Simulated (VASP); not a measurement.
# RbCl (Pm-3m) in VASP: a series of runs

The runs below take RbCl through single point, with r2SCAN, HSE06.

Everything below comes from runs of VASP 6.6.1. Logs are shortened: lines on timing, memory, paths and dates and some standing lists are left out, and cuts for length are marked.

## (1) The crystal as given

It takes space group Pm-3m (No. 221, cubic). The conventional cell has a = 3.932 Å, b = 3.932 Å, c = 3.932 Å, α = 90.00°, β = 90.00°, γ = 90.00°. Rb (site symmetry m-3m) is surrounded by 8 Cl at 3.41 Å. Cl (site symmetry m-3m) is surrounded by 8 Rb at 3.41 Å.

Measurements of this composition are mostly on another form, of space group No. 225.

## (2) Single point, r2SCAN

POSCAR

```
RbCl
1.0
    3.9324570553      0.0000000000      0.0000000000
    0.0000000000      3.9324570553      0.0000000000
    0.0000000000      0.0000000000      3.9324570553
Rb Cl
1 1
Direct
    0.0000000000      0.0000000000      0.0000000000
    0.5000000000      0.5000000000      0.5000000000
```

INCAR.step1

```
PREC = Accurate
ENCUT = 520
ISMEAR = 0
SIGMA = 0.01
LREAL = False
LASPH = True
NELM = 100
NBANDS = 15
GGA = PE
ALGO = Normal
EDIFF = 1E-4
LWAVE = True
LCHARG = False
```

INCAR.step2

```
PREC = Accurate
ENCUT = 520
EDIFF = 1E-6
ISMEAR = 0
SIGMA = 0.01
LREAL = False
LASPH = True
NELM = 100
ALGO = Normal
ISIF = 2
LWAVE = False
LCHARG = False
METAGGA = R2SCAN
LMIXTAU = True
NBANDS = 15
ISTART = 1
```

KPOINTS

```
Automatic mesh
0
Gamma
  4 4 4
```

Potentials or basis: VASP PAW PBE potentials, release 64 (Rb_sv, Cl).

Run with:

```bash
> cat potpaw_PBE.64/Rb_sv/POTCAR potpaw_PBE.64/Cl/POTCAR > POTCAR
> cp INCAR.step1 INCAR
> mpirun -np 1 vasp_std > vasp.out
> cp INCAR.step2 INCAR
> mpirun -np 1 vasp_std > vasp.out
```

OUTCAR:

```text
PREC = Accurate
   ENCUT = 520
   EDIFF = 1E-6
   ISMEAR = 0
   LREAL = False
   LASPH = True
   NELM = 100
   ISIF = 2
   METAGGA = R2SCAN
   ISTART = 1

 ion  position               nearest neighbor table
   1  0.000  0.000  0.000-   2 3.41   2 3.41   2 3.41   2 3.41   2 3.41   2 3.41   2 3.41   2 3.41

   2  0.500  0.500  0.500-   1 3.41   1 3.41   1 3.41   1 3.41   1 3.41   1 3.41   1 3.41   1 3.41

  LATTYP: Found a simple cubic cell.
 ALAT       =     3.9324570553

  Lattice vectors:

 A1 = (   3.9324570553,   0.0000000000,   0.0000000000)
 A2 = (   0.0000000000,   3.9324570553,   0.0000000000)
 A3 = (   0.0000000000,   0.0000000000,   3.9324570553)

Analysis of symmetry for initial positions (statically):
=====================================================================
 Subroutine PRICEL returns:
 Original cell was already a primitive cell.

 Routine SETGRP: Setting up the symmetry group for a
 simple cubic supercell.

 Subroutine GETGRP returns: Found 48 space group operations
 (whereof 48 operations were pure point group operations)
 out of a pool of 48 trial point group operations.

The static configuration has the point symmetry O_h .

Analysis of symmetry for dynamics (positions and initial velocities):
=====================================================================
 Subroutine PRICEL returns:
 Original cell was already a primitive cell.

 Routine SETGRP: Setting up the symmetry group for a
 simple cubic supercell.

 Subroutine GETGRP returns: Found 48 space group operations
 (whereof 48 operations were pure point group operations)
 out of a pool of 48 trial point group operations.

The dynamic configuration has the point symmetry O_h .

 Subroutine INISYM returns: Found 48 space group operations
 (whereof 48 operations are pure point group operations),
 and found     1 'primitive' translations

----------------------------------------------------------------------------------------

                                     Primitive cell

  volume of cell :      60.8124

  direct lattice vectors                    reciprocal lattice vectors
     3.932457055  0.000000000  0.000000000     0.254293940  0.000000000  0.000000000
     0.000000000  3.932457055  0.000000000     0.000000000  0.254293940  0.000000000
     0.000000000  0.000000000  3.932457055     0.000000000  0.000000000  0.254293940

  length of vectors
     3.932457055  3.932457055  3.932457055     0.254293940  0.254293940  0.254293940

  position of ions in fractional coordinates (direct lattice)
     0.000000000  0.000000000  0.000000000
     0.500000000  0.500000000  0.500000000

  ion indices of the primitive-cell ions
   primitive index   ion index
                 1           1
                 2           2

----------------------------------------------------------------------------------------

 KPOINTS: Automatic mesh

Automatic generation of k-mesh.
 Grid dimensions read from file:
 generate k-points for:    4    4    4

 Generating k-lattice:

  Cartesian coordinates                     Fractional coordinates (reciprocal lattice)
     0.063573485  0.000000000  0.000000000     0.250000000  0.000000000  0.000000000
     0.000000000  0.063573485  0.000000000     0.000000000  0.250000000  0.000000000
     0.000000000  0.000000000  0.063573485     0.000000000  0.000000000  0.250000000

  Length of vectors
     0.063573485  0.063573485  0.063573485

  Shift w.r.t. Gamma in fractional coordinates (k-lattice)
     0.000000000  0.000000000  0.000000000

 Subroutine IBZKPT returns following result:
 ===========================================

 Found     10 irreducible k-points:

 Following reciprocal coordinates:
            Coordinates               Weight
  0.000000  0.000000  0.000000      1.000000
  0.250000  0.000000  0.000000      6.000000
  0.500000  0.000000  0.000000      3.000000
  0.250000  0.250000  0.000000     12.000000
  0.500000  0.250000  0.000000     12.000000
  0.500000  0.500000  0.000000      3.000000
  0.250000  0.250000  0.250000      8.000000
  0.500000  0.250000  0.250000     12.000000
  0.500000  0.500000  0.250000      6.000000
  0.500000  0.500000  0.500000      1.000000
   k-points           NKPTS =     10   k-points in BZ     NKDIM =     10   number of bands    NBANDS=     15
   number of dos      NEDOS =    301   number of ions     NIONS =      2
   total plane-waves  NPLWV =  27000
   dimension x,y,z NGX =    30 NGY =   30 NGZ =   30
   dimension x,y,z NGXF=    60 NGYF=   60 NGZF=   60
   ions per type =               1   1
   NGX,Y,Z   is equivalent  to a cutoff of  12.68, 12.68, 12.68 a.u.
   NGXF,Y,Z  is equivalent  to a cutoff of  25.37, 25.37, 25.37 a.u.
 SYSTEM =  unknown system
   PREC   = accura    normal or accurate (medium, high low for compatibility)
   ISTART =      1    job   : 0-new  1-cont  2-samecut
   ICHARG =      0    charge: 1-file 2-atom 10-const
   ISPIN  =      1    spin polarized calculation?
   LNONCOLLINEAR =      F non collinear calculations
   LSORBIT =      F    spin-orbit coupling
   LASPH  =      T    aspherical Exc in radial PAW
   ENCUT  =  520.0 eV  38.22 Ry    6.18 a.u.   7.31  7.31  7.31*2*pi/ulx,y,z
   NELM   =    100;   NELMIN=  2; NELMDL=  0     # of ELM steps
   EDIFF  = 0.1E-05   stopping-criterion for ELM
   LREAL  =      F    real-space projection
   EDIFFG = 0.1E-04   stopping-criterion for IOM
   NSW    =      0    number of steps for IOM
   IBRION =     -1    ionic relax: 0-MD 1-quasi-New 2-CG
   NFREE  =      0    steps in history (QN), initial steepest desc. (CG)
   ISIF   =      2    stress and relaxation
   ISYM   =      2    0-nonsym 1-usesym 2-fastsym
   POTIM  = 0.5000    time-step for ionic-motion
   TEBEG  =    0.0;   TEEND  =   0.0 temperature during run
   PSTRESS=    0.0 pullay stress
   NELECT =      16.0000    total number of electrons
   NUPDOWN=      -1.0000    fix difference up-down
   EMIN   =  10.00;   EMAX   =-10.00  energy-range for DOS
   EFERMI =   0.00;   METHOD = LEGACY
   ISMEAR =     0;   SIGMA  =   0.01  broadening in eV -4-tet -1-fermi 0-gaus
   EFERMI_NEDOS =   21; number of points for ismear=-14 and -15
   IALGO  =     38    algorithm
   IMIX   =      4    mixing-type and parameters
     AMIX     =   0.40;   BMIX     =  1.00
     AMIX_MAG =   1.60;   BMIX_MAG =  1.00
  volume/ion in A,a.u.               =      30.41       205.19
  Fermi-wavevector in a.u.,A,eV,Ry     =   1.049021  1.982362 14.972463  1.100445
  Thomas-Fermi vector in A             =   2.183967
   LORBIT       =      0    0 simple, 1 ext, 2 COOP (PROOUT), +10 PAW based schemes
   METAGGA = R2SCAN    functional components
   LHFCALC =     F    Hartree Fock is set to
   AEXX    =    0.0000 exact exchange contribution
   IVDW    =     0    specifies the selected vdW correction
   LEPSILON=     F    determine dielectric tensor
   LRPA    =     F    only Hartree local field effects (RPA)
 non-spin polarized calculation
 Gauss-broadening in eV      SIGMA  =   0.01
  energy-cutoff  :      520.00
  volume of cell :       60.81
 maximum number of plane-waves:      1666
 NGX is ok and might be reduce to    30
   NGX = 15   NGY = 15   NGZ = 15

 number of electron      15.9999996 magnetization

 Free energy of the ion-electron system (eV)
  ---------------------------------------------------
  ext. energy  EPLUGINS =         0.00000000
  ---------------------------------------------------
  free energy    TOTEN  =       -24.34214878 eV

  energy without entropy =      -24.34214878  energy(sigma->0) =      -24.34214878

 E-fermi :  -1.0673     XC(G=0):  -8.6060

 val. band max:       -1.1314686939   @ k =   0.5000   0.5000   0.0000
 cond. band min:       4.6322215595   @ k =   0.0000   0.0000   0.0000
 fundamental gap:      5.7636902534
 Fermi energy:        -1.0673173590

 k-point     1 :       0.0000    0.0000    0.0000
  band No.  band energies     occupation
      1     -26.4343      2.00000
      2     -14.0816      2.00000
      3      -9.8048      2.00000
      4      -9.8048      2.00000
      5      -9.8048      2.00000
      6      -1.2241      2.00000
      7      -1.2241      2.00000
      8      -1.2241      2.00000
      9       4.6322      0.00000
     10       5.6632      0.00000
     11       5.6632      0.00000
     12      10.6813      0.00000
     13      10.6813      0.00000
     14      10.6813      0.00000
     15      13.5716      0.00000

 k-point     2 :       0.2500    0.0000    0.0000
  band No.  band energies     occupation
      1     -26.4158      2.00000
      2     -14.0897      2.00000
      3      -9.9202      2.00000
      4      -9.7698      2.00000
      5      -9.7698      2.00000
      6      -2.0126      2.00000
      7      -1.2767      2.00000
      8      -1.2767      2.00000
      9       5.9414      0.00000
     10       6.1665      0.00000
     11       6.9252      0.00000
     12      10.4014      0.00000
     13      10.4014      0.00000
     14      11.0731      0.00000
     15      11.2662      0.00000

 k-point     3 :       0.5000    0.0000    0.0000
  band No.  band energies     occupation
      1     -26.3972      2.00000
      2     -14.1021      2.00000
      3     -10.0171      2.00000
      4      -9.7343      2.00000
      5      -9.7343      2.00000
      6      -2.6418      2.00000
      7      -1.3322      2.00000
      8      -1.3322      2.00000
      9       7.0432      0.00000
     10       7.7836      0.00000
     11       7.9791      0.00000
     12       9.3799      0.00000
     13      10.3898      0.00000
     14      10.3898      0.00000
     15      11.6423      0.00000
[... 91 lines left out ...]
 k-point     9 :       0.5000    0.5000    0.2500
  band No.  band energies     occupation
      1     -26.3480      2.00000
      2     -13.8249      2.00000
      3     -10.1923      2.00000
      4     -10.1923      2.00000
      5      -9.9137      2.00000
      6      -2.1717      2.00000
      7      -2.1717      2.00000
      8      -1.8057      2.00000
      9       7.1203      0.00000
     10       7.9421      0.00000
     11       8.5774      0.00000
     12       8.5774      0.00000
     13      10.7692      0.00000
     14      10.7692      0.00000
     15      13.0208      0.00000

 k-point    10 :       0.5000    0.5000    0.5000
  band No.  band energies     occupation
      1     -26.3321      2.00000
      2     -13.7640      2.00000
      3     -10.1282      2.00000
      4     -10.1282      2.00000
      5     -10.1282      2.00000
      6      -2.3613      2.00000
      7      -2.3613      2.00000
      8      -2.3613      2.00000
      9       9.2816      0.00000
     10       9.2816      0.00000
     11       9.2816      0.00000
     12       9.4388      0.00000
     13       9.4388      0.00000
     14       9.4388      0.00000
     15      13.0909      0.00000

------------------------ aborting loop because EDIFF is reached ----------------------------------------

  FORCE on cell =-STRESS in cart. coord.  units (eV):
  Direction    XX          YY          ZZ          XY          YZ          ZX
  --------------------------------------------------------------------------------------
  -------------------------------------------------------------------------------------
  Total        0.0034343      0.0034343      0.0034343      0.0000000     -0.0000000     -0.0000000
  in kB        0.0904801      0.0904801      0.0904801      0.0000000     -0.0000000     -0.0000000
  external PRESSURE =       0.0904801 kB  Pullay stress =       0.0000000 kB

 VOLUME and BASIS-vectors are now :
 -----------------------------------------------------------------------------
  energy-cutoff  :      520.00
  volume of cell :       60.81
      direct lattice vectors                 reciprocal lattice vectors
     3.932457055  0.000000000  0.000000000     0.254293940  0.000000000  0.000000000
     0.000000000  3.932457055  0.000000000     0.000000000  0.254293940  0.000000000
     0.000000000  0.000000000  3.932457055     0.000000000  0.000000000  0.254293940

 POSITION                                       TOTAL-FORCE (eV/Angst)
 -----------------------------------------------------------------------------------
      0.00000      0.00000      0.00000         0.000000      0.000000      0.000000
      1.96623      1.96623      1.96623         0.000000      0.000000      0.000000
 -----------------------------------------------------------------------------------
    total drift:                                0.000000      0.000000     -0.000000

  FREE ENERGIE OF THE ION-ELECTRON SYSTEM (eV)
  ---------------------------------------------------
  free  energy   TOTEN  =       -24.3421487788 eV

  energy  without entropy=      -24.3421487788  energy(sigma->0) =      -24.34214878
```

It took 31 s on 1 thread of Intel Xeon Platinum 8559C (Emerald Rapids), shared host; peak memory 0.17 GiB.

What came out:

| Property | Result |
| --- | --- |
| Free energy | -24.3421 eV |
| Pressure | 0.0 GPa |
| Band gap on the k mesh | 5.76 eV, indirect (least direct gap 5.86 eV) |

Caveat: the PAW data sets were made with another functional, which shifts forces and pressure a little.

## (3) Single point, HSE06

POSCAR is that of step 2.

INCAR.step1

```
SYSTEM = RbCl
PREC     = Accurate       ! precision mode
ENCUT    = 520            ! plane-wave cutoff, eV
EDIFF    = 1E-5           ! SCF threshold, eV
ISMEAR   = 0              ! smearing method
SIGMA    = 0.01           ! smearing width, eV
LREAL    = .False.        ! projectors in reciprocal space
LASPH    = .True.         ! aspherical terms in the spheres
NELM     = 100            ! most SCF steps
ALGO     = Normal         ! electronic algorithm
ISIF     = 2              ! what is computed and relaxed
LWAVE    = .True.         ! write WAVECAR
LCHARG   = .False.        ! write CHGCAR
GGA      = PE             ! functional
NBANDS   = 15             ! bands
```

INCAR.step2

```
SYSTEM = RbCl
PREC     = Accurate       ! precision mode
ENCUT    = 520            ! plane-wave cutoff, eV
EDIFF    = 1E-6           ! SCF threshold, eV
ISMEAR   = 0              ! smearing method
SIGMA    = 0.01           ! smearing width, eV
LREAL    = .False.        ! projectors in reciprocal space
LASPH    = .True.         ! aspherical terms in the spheres
NELM     = 100            ! most SCF steps
ALGO     = Normal         ! electronic algorithm
ISIF     = 2              ! what is computed and relaxed
LWAVE    = .False.        ! write WAVECAR
LCHARG   = .False.        ! write CHGCAR
GGA      = PE             ! functional
LHFCALC  = .True.         ! exact exchange
HFSCREEN = 0.2079         ! screening, 1/A
PRECFOCK = Normal       
ISTART   = 1            
NBANDS   = 15             ! bands
```

KPOINTS

```
Automatic mesh
0
Gamma
  4 4 4
  0 0 0
```

Potentials or basis: VASP PAW PBE potentials, release 64 (Rb_sv, Cl).

Run with:

```bash
> cat potpaw_PBE.64/Rb_sv/POTCAR potpaw_PBE.64/Cl/POTCAR > POTCAR
> cp INCAR.step1 INCAR
> mpirun -np 1 vasp_std > vasp.out
> cp INCAR.step2 INCAR
> mpirun -np 1 vasp_std > vasp.out
```

Wall time 2.8 min (1 thread of Intel Xeon Platinum 8559C (Emerald Rapids), shared host); peak memory 0.28 GiB.

It converged, with:

| Item | Value |
| --- | --- |
| Free energy | -7.6255 eV |
| Pressure | 0.6 GPa |
| Band gap on the k mesh | 6.33 eV, indirect (least direct gap 6.42 eV) |

Levels at points of the mesh, in eV from the valence-band top:
| k point | band 6 | band 7 | band 8 | band 9 | band 10 | band 11 |
| --- | --- | --- | --- | --- | --- | --- |
| (0.00, 0.00, 0.00) | -0.10 | -0.10 | -0.10 | 6.33 | 7.58 | 7.58 |
| (0.50, 0.00, 0.00) | -1.60 | -0.21 | -0.21 | 9.02 | 9.63 | 9.76 |
| (0.50, 0.50, 0.00) | -0.90 | -0.90 | 0.00 | 7.56 | 8.34 | 10.37 |
| (0.50, 0.50, 0.50) | -1.29 | -1.29 | -1.29 | 11.11 | 11.11 | 11.11 |

Caveat: the PAW data sets were made with another functional, which shifts forces and pressure a little. A k mesh can miss the band edges.

## (4) Single point, r2SCAN

POSCAR is that of step 3.

INCAR.step1

```
SYSTEM = RbCl
ALGO     = Normal         ! electronic algorithm
EDIFF    = 1E-4           ! SCF threshold, eV
ENCUT    = 520            ! plane-wave cutoff, eV
GGA      = PE             ! functional
ISMEAR   = 0              ! smearing method
LASPH    = .True.         ! aspherical terms in the spheres
LCHARG   = .False.        ! write CHGCAR
LREAL    = .False.        ! projectors in reciprocal space
LWAVE    = .True.         ! write WAVECAR
NBANDS   = 15             ! bands
NELM     = 100            ! most SCF steps
PREC     = Accurate       ! precision mode
SIGMA    = 0.01           ! smearing width, eV
```

INCAR.step2

```
SYSTEM = RbCl
ALGO     = Normal         ! electronic algorithm
EDIFF    = 1E-6           ! SCF threshold, eV
ENCUT    = 520            ! plane-wave cutoff, eV
ISIF     = 2              ! what is computed and relaxed
ISMEAR   = 0              ! smearing method
ISTART   = 1            
LASPH    = .True.         ! aspherical terms in the spheres
LCHARG   = .True.         ! write CHGCAR
LELF     = .True.         ! ELF
LMIXTAU  = .True.       
LREAL    = .False.        ! projectors in reciprocal space
LVHAR    = .True.       
LWAVE    = .False.        ! write WAVECAR
METAGGA  = R2SCAN         ! meta-GGA
NBANDS   = 15             ! bands
NELM     = 100            ! most SCF steps
PREC     = Accurate       ! precision mode
SIGMA    = 0.01           ! smearing width, eV
```

KPOINTS

```
k-points
0
Gamma
  4 4 4
  0 0 0
```

Run with:

```bash
> cat potpaw_PBE.64/Rb_sv/POTCAR potpaw_PBE.64/Cl/POTCAR > POTCAR
> cp INCAR.step1 INCAR
> mpirun -np 1 vasp_std > vasp.out
> cp INCAR.step2 INCAR
> mpirun -np 1 vasp_std > vasp.out
```

It took 28 s on 1 thread of Intel Xeon Platinum 8559C (Emerald Rapids), shared host; peak memory 0.17 GiB.

The run converged. Its results:

- Free energy: -24.3421 eV
- Pressure: 0.0 GPa
- Band gap on the k mesh: 5.76 eV, indirect (least direct gap 5.86 eV)

Levels at points of the mesh, in eV from the valence-band top:
| k point | band 6 | band 7 | band 8 | band 9 | band 10 | band 11 |
| --- | --- | --- | --- | --- | --- | --- |
| (0.00, 0.00, 0.00) | -0.09 | -0.09 | -0.09 | 5.76 | 6.79 | 6.79 |
| (0.50, 0.00, 0.00) | -1.51 | -0.20 | -0.20 | 8.17 | 8.92 | 9.11 |
| (0.50, 0.50, 0.00) | -0.85 | -0.85 | 0.00 | 6.86 | 7.65 | 9.60 |
| (0.50, 0.50, 0.50) | -1.23 | -1.23 | -1.23 | 10.41 | 10.41 | 10.41 |

Caveat: the PAW data sets were made with another functional, which shifts forces and pressure a little. A k mesh can miss the band edges.
